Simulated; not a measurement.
TlBr (Fm-3m) from a database structure at its r2SCAN+rVV10 geometry, run in a plane-wave code at 4 levels of theory. Spin-unpolarised throughout; all numbers are computed.

The LDA input:
```yaml
crystal:
  lattice:
    - [0.0, 3.3016905, 3.3016905]
    - [3.3016905, 0.0, 3.3016905]
    - [3.3016905, 3.3016905, 0.0]
  atoms:
    - { symbol: Tl, position: [0.0, 0.0, 0.0] }
    - { symbol: Br, position: [0.5, 0.5, 0.5] }
kpoints:
  mp_grid: { grid: [6, 6, 6] }
  band_path:
    path:
      - [0.0, 0.0, 0.0]
      - [0.5, 0.0, 0.5]
      - [0.625, 0.25, 0.625]
      - [0.375, 0.375, 0.75]
      - [0.5, 0.5, 0.5]
      - [0.5, 0.25, 0.75]
      - [0.0, 0.0, 0.5]
    npoints: 1
hamiltonian:
  xc: lda
scf:
  occupations: { method: fixed }
  n_extra_bands: 4
output:
  forces: true
  stress: true
  eigenvalues: true
```

Main results, then, where recorded, the levels near the gap in eV from the Fermi energy (columns number the bands from 0), one row a point of the path (Γ, X, U, K, L, W, L):
```
Crystal: 2 atoms, lattice volume = 71.985 Å³
Symmetry: 48 space group operations
Space group: Fm-3m (ITA 225)
```
```
Basis set: ecut = 420 eV, 1411 PW (Γ)
k-points: 16 of 216
SCF 1 converged in 6 iterations: F = -13841.853660 eV  dr2 = 8.16e-9
Free energy (F): -13841.853660 eV
Fermi energy:    3.755419 eV
--- Stress (GPa, compression-positive) ---
       -1.791987       0.000000       0.000000
        0.000000      -1.791987       0.000000
        0.000000       0.000000      -1.791987
  P = ⅓ Tr σ = -1.7920 GPa (-17.920 kbar)
```
```tsv
band_6	band_7	band_8	band_9	band_10	band_11	band_12
-4.402	-1.751	-1.751	-1.751	6.093	6.093	6.093
-4.081	-3.244	-2.332	-2.332	5.095	5.525	5.853
-4.682	-3.000	-2.057	-1.468	3.936	4.929	5.004
-4.682	-3.000	-2.057	-1.468	3.936	4.929	5.004
-5.427	-1.569	-1.569	0.000	1.825	3.931	3.931
-4.614	-2.808	-2.808	-0.899	3.667	4.879	4.879
-5.427	-1.569	-1.569	0.000	1.825	3.931	3.931
```

The LDA gap is direct at L: 1.83 eV.

**Question.** Another run on the same cell gave
```
Basis set: ecut = 500 eV, 1837 PW (Γ)
k-points: 16 of 216
SCF 1 converged in 6 iterations: F = -14253.379155 eV  dr2 = 4.17e-8
Free energy (F): -14253.379155 eV
Fermi energy:    3.834327 eV
--- Stress (GPa, compression-positive) ---
        0.778332       0.000000       0.000000
        0.000000       0.778332       0.000000
        0.000000       0.000000       0.778332
  P = ⅓ Tr σ = 0.7783 GPa (7.783 kbar)
```
```tsv
band_6	band_7	band_8	band_9	band_10	band_11	band_12
-4.193	-1.895	-1.895	-1.895	6.699	6.699	6.699
-3.921	-3.316	-2.445	-2.445	5.598	6.006	6.441
-4.618	-3.080	-2.183	-1.481	4.458	5.422	5.569
-4.618	-3.080	-2.183	-1.481	4.458	5.422	5.569
-5.411	-1.727	-1.727	0.000	2.372	4.489	4.489
-4.540	-2.896	-2.896	-0.972	4.268	5.370	5.370
-5.411	-1.727	-1.727	0.000	2.372	4.489	4.489
```
Which level of theory and mesh gave it?

**Answer.** It is r2SCAN, on 6×6×6; the blocks that differ from the first input, but for the band path:
```yaml
hamiltonian:
  xc: r2scan
```
r2SCAN gives a direct gap of 2.37 eV at L. The mean pressure is +0.78 GPa (compression positive), so r2SCAN would enlarge the cell's volume.

HSE06. Against the first input these blocks differ (the band path and keys that only write files left aside):
```yaml
kpoints:
  mp_grid: { grid: [4, 4, 4] }
hamiltonian:
  xc: hse06
```

```
Basis set: ecut = 420 eV, 1411 PW (Γ)
k-points: 8 of 64
SCF 1 stopped early in 2 iterations: F = -14229.065602 eV  dr2 = 1.48e-4
Exchange kernel: α = 0.2500, screened, ω = 0.2079 Å⁻¹, Wigner–Seitz truncation, v(0) = 1041.2344 eV·Å³, q-mesh 4×4×4
SCF 2 stopped early in 5 iterations: F = -14234.449229 eV  dr2 = 1.45e-6
hybrid outer 1: dexx = +4.542e-3 eV, tail = 1.12e-5 eV
SCF 3 converged in 4 iterations: F = -14234.449323 eV  dr2 = 1.32e-9
hybrid outer 2: dexx = +2.156e-7 eV, tail = 5.33e-9 eV, Δε = 1.10e-3 eV
Free energy (F): -14234.449323 eV
Fermi energy:    3.667963 eV
--- Stress (GPa, compression-positive) ---
        1.405221       0.000000       0.000000
        0.000000       1.405221       0.000000
        0.000000       0.000000       1.405221
  P = ⅓ Tr σ = 1.4052 GPa (14.052 kbar)
```
```tsv
band_6	band_7	band_8	band_9	band_10	band_11	band_12
-4.384	-2.155	-2.155	-2.155	7.212	7.212	7.212
-4.092	-3.649	-2.738	-2.738	6.095	6.438	6.937
-4.917	-3.402	-2.461	-1.620	4.868	5.909	5.999
-4.917	-3.402	-2.461	-1.620	4.868	5.909	5.999
-5.798	-1.983	-1.983	0.000	2.715	4.859	4.859
-4.822	-3.210	-3.210	-1.099	4.627	5.848	5.848
-5.798	-1.983	-1.983	0.000	2.715	4.859	4.859
```

HSE06 gives a direct gap of 2.71 eV at L. The mean pressure is +1.4 GPa (compression positive), so HSE06 would enlarge the cell's volume. (The program warns that its thresholds are loose for a hybrid's stress.)

DDH-PBE0. Against the first input these blocks differ (the band path and keys that only write files left aside):
```yaml
crystal:
  host: atoms
kpoints:
  mp_grid: { grid: [4, 4, 4] }
hamiltonian:
  xc:
    exchange: pbe
    correlation: pbe
    exx: { coeff: inverse_dielectric }
```

```
ε∞ on k-mesh 4×4×4 of a primitive cell: xx 5.0656, yy 5.0656, zz 5.0656; 3/Tr ε∞, of that cell with its empty space = 0.19741062875750268
Basis set: ecut = 420 eV, 1411 PW (Γ)
k-points: 8 of 64
SCF 1 stopped early in 2 iterations: F = -14229.066218 eV  dr2 = 9.80e-5
SCF 2 stopped early in 5 iterations: F = -14230.877798 eV  dr2 = 1.98e-6
hybrid outer 1: dexx = +3.457e-3 eV, tail = 8.24e-6 eV
SCF 3 converged in 3 iterations: F = -14230.877875 eV  dr2 = 2.64e-9
hybrid outer 2: dexx = +1.465e-7 eV, tail = 7.24e-9 eV, Δε = 1.56e-3 eV
Free energy (F): -14230.877875 eV
Fermi energy:    3.497737 eV
--- Stress (GPa, compression-positive) ---
        1.398688       0.000000       0.000000
        0.000000       1.398688       0.000000
        0.000000       0.000000       1.398688
  P = ⅓ Tr σ = 1.3987 GPa (13.987 kbar)
```
```tsv
band_6	band_7	band_8	band_9	band_10	band_11	band_12
-4.423	-2.117	-2.117	-2.117	7.566	7.566	7.566
-4.125	-3.625	-2.705	-2.705	6.475	6.817	7.299
-4.912	-3.371	-2.425	-1.620	5.247	6.285	6.368
-4.912	-3.371	-2.425	-1.620	5.247	6.285	6.368
-5.773	-1.933	-1.933	0.000	3.080	5.223	5.223
-4.821	-3.182	-3.182	-1.079	4.986	6.229	6.229
-5.773	-1.933	-1.933	0.000	3.080	5.223	5.223
```

The DDH-PBE0 gap is direct at L: 3.08 eV. At this geometry DDH-PBE0 finds +1.4 GPa, compression counted positive: its own equilibrium volume is larger. The stress of a hybrid is loosely converged here.

Small level splittings and stresses of the hybrids carry the error of their coarser meshes.

Totals of different functionals can't be compared.

Spin-orbit coupling is left out; in compounds of Pb, Bi, Tl or Hg it can lower a gap by up to about 1 eV, split its edges or invert the bands.

The meshes of the hybrids are coarse, so their gaps aren't converged to the digits shown.

Cost: 8 timed runs behind this (inputs of 2 atoms) took 1.7 to 64 s of wall time each (median 18 s), on 2 threads of Arm Neoverse N1. For example: LDA single point, 1.7 s; PBE band structure, 2.8 s; r2SCAN single point, 4.4 s; r2SCAN+rVV10 relaxation, 30 s; HSE06 single point, 47 s. Launch command: `dft run input.yaml --threads 2 --pin off --max-ram 2211MiB --backend cpu --events-out ev --progress --plain --runs-dir out`. This isn't a like-for-like benchmark. The machines were shared, and the program was a development build.
